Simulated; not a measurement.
Crystal: FeH2O2.

```xyz
5
Lattice="3.2433 0.0000 0.0000 -1.6217 2.8088 0.0000 0.0000 0.0000 4.4856" Properties=species:S:1:pos:R:3 pbc="T T T"
Fe    0.0000    0.0000    0.0000
O     1.6217    0.9363    1.0213
O     0.0000    1.8725    3.4643
H     1.6217    0.9363    1.9878
H     0.0000    1.8725    2.4978
```

The cell comes from a database or a generator and needn't be the stable form of this composition.

| Property | Result |
| --- | --- |
| Program | unnamed code |
| Task | single point |
| Functional | PBE |
| Potentials or basis | built-in PAW |
| Cutoff | 420 eV (not typed: the program's choice for these potentials) |
| k mesh | 9 × 9 × 6 |
| Occupations | fermi-dirac, width 0.05 eV |
| Spin | collinear spin, ferromagnetic start |
| Starting moments | [3.0, 0.0, 0.0, 0.0, 0.0] μB |

On this cell: pressure 3.9 GPa; largest force 0.293 eV/Å; net moment 4.00 μB per cell; site moments Fe +3.42; O +0.06; H +0.00 μB; band gap on the k mesh 0.33 eV, indirect (least direct gap 0.38 eV).

The same run follows on a disturbed copy (atoms moved at random, drawn with an rms of 0.05 Å):

```
Fe O H
1.0
     3.24334    0.00000    0.00000
    -1.62167    2.80882    0.00000
     0.00000    0.00000    4.48560
Fe O H
1 2 2
Direct
  0.98972 0.98765 0.00150
  0.65953 0.31984 0.22860
  0.35454 0.68640 0.77171
  0.68441 0.34913 0.44590
  0.32705 0.66103 0.55628
```

What does the disturbed cell give?

The energy moves by +5.6 meV/atom; pressure 3.1 GPa; largest force 0.490 eV/Å; net moment 4.00 μB per cell; site moments Fe +3.38; O +0.06; H +0.00 μB; band gap on the k mesh 0.29 eV, indirect (least direct gap 0.35 eV).

Forces in eV/Å, atoms in the order of the input:
```
Fe   0.251  0.239 -0.008
O    0.026  0.162  0.462
O   -0.285 -0.358 -0.083
H   -0.091 -0.165 -0.249
H    0.098  0.122 -0.123
```

Stress tensor (GPa, compression positive):
```
3.32 0.44 0.31
0.44 1.69 0.33
0.31 0.33 4.20
```

Caveats: odd divisions of the mesh miss points on the zone boundary, where band edges often lie, so the gap on the mesh can be too wide; a cell with one magnetic atom can't hold antiferromagnetic order, which such compounds often take.

A k mesh can miss the band edges.

Run times: of two timed runs behind this (PBE single point; inputs of 5 atoms), the shorter took 4.8 s of wall time and the longer 34 s, on 2 threads of AMD EPYC 7B13 (Zen 3). Launch command: `dft run input.yaml --threads 2 --pin off --max-ram 5120MiB --backend cpu --events-out ev --progress --plain --runs-dir out`. The hosts were shared, and the program was a development build.
